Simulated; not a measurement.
TePt: the effect of functional

The system is TePt.

```
CELL_PARAMETERS angstrom
1.99469 1.15163 6.70515
-1.99469 1.15163 6.70515
0.00000 -2.30327 6.70515
ATOMIC_POSITIONS crystal
Pt 0.12967 0.12967 0.12967
Pt 0.87033 0.87033 0.87033
Te 0.40200 0.40200 0.40200
Te 0.59800 0.59800 0.59800
```

The cell isn't the ideal one: volume scaled by 1.02.

Alike in all runs:

- Program: an electronic-structure code
- Task: single point
- Potentials or basis: all-electron LAPW, scalar-relativistic
- Cutoff: 283 eV (chosen from the basis error)
- Basis error allowed: 0.002 eV/atom
- k mesh: 8 × 8 × 8
- Occupations: fermi-dirac, width 0.05 eV
- Spin: no spin polarisation

Q: One run gave: pressure -2.8 GPa; largest force 0.18 eV/Å. Which functional did it use?
A. LDA
B. PBEsol
C. r2SCAN

A: B.

| functional | pressure (GPa) | largest force (eV/Å) |
| --- | --- | --- |
| LDA | -5.2 | 0.31 |
| PBEsol | -2.8 | 0.18 |
| r2SCAN | 0.0 | 0.12 |

Wall times with 4 atoms in the input: PBEsol single point, 37 s; LDA single point, 37 s; r2SCAN single point, 49 s. They ran on 2 threads of Intel Xeon Platinum 8488C (Sapphire Rapids). This isn't a like-for-like benchmark. The hosts were shared, and the program was a development build.
